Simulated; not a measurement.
A run of the program is set up as follows.

The input input.yaml:

```yaml
crystal:
  lattice:
    - [2.3988000139, 1.3849478338, 4.4627087]
    - [-2.3988000139, 1.3849478338, 4.4627087]
    - [0.0, -2.7698956675, 4.4627087]
  atoms:
    - { symbol: Al, position: [0.69319815, 0.69319815, 0.69319815] }
    - { symbol: Al, position: [0.30680185, 0.30680185, 0.30680185] }
    - { symbol: Al, position: [0.5, 0.5, 0.5] }
    - { symbol: Al, position: [0.0, 0.0, 0.0] }
    - { symbol: O, position: [0.10797252, 0.39603771, 0.72036147] }
    - { symbol: O, position: [0.27963853, 0.89202748, 0.60396229] }
    - { symbol: O, position: [0.60396229, 0.27963853, 0.89202748] }
    - { symbol: O, position: [0.39603771, 0.72036147, 0.10797252] }
    - { symbol: O, position: [0.72036147, 0.10797252, 0.39603771] }
    - { symbol: O, position: [0.89202748, 0.60396229, 0.27963853] }
hamiltonian:
  xc: pbe
  pseudopotentials: { kind: paw }
kpoints:
  mp_grid: { grid: [7, 7, 7] }
scf:
  occupations: { method: fermi_dirac, width: 0.05 }
basis:
  ecutwfc: "500 eV"
output:
  forces: true
  stress: true
  eigenvalues: true
  write_density: true
  write_potential: true
  elf: true
  volumetric_format: npy
```

Potentials or basis: built-in PAW.

The run is started by

```sh
$ dft run input.yaml --threads 4 --pin off --max-ram 11264MiB --backend cpu --events-out ev --progress --plain --runs-dir out
```

(1) Estimate the band gap on the k mesh.

(2) Predict the largest force.

(3) What does it give for the pressure?

## Answers

(1) 6.07 eV, indirect (least direct gap 6.09 eV).

(2) 0.248 eV/Å.

(3) 8.0 GPa.

Caveat: odd divisions of the mesh miss points on the zone boundary, where band edges often lie, so the gap on the mesh can be too wide.

Cost: the PBE single point behind this (10 atoms in its input) needed 3.6 s of wall time on 4 threads of Arm Neoverse V2, with a peak memory of 0.52 GiB. The host was shared, and the program was a development build.
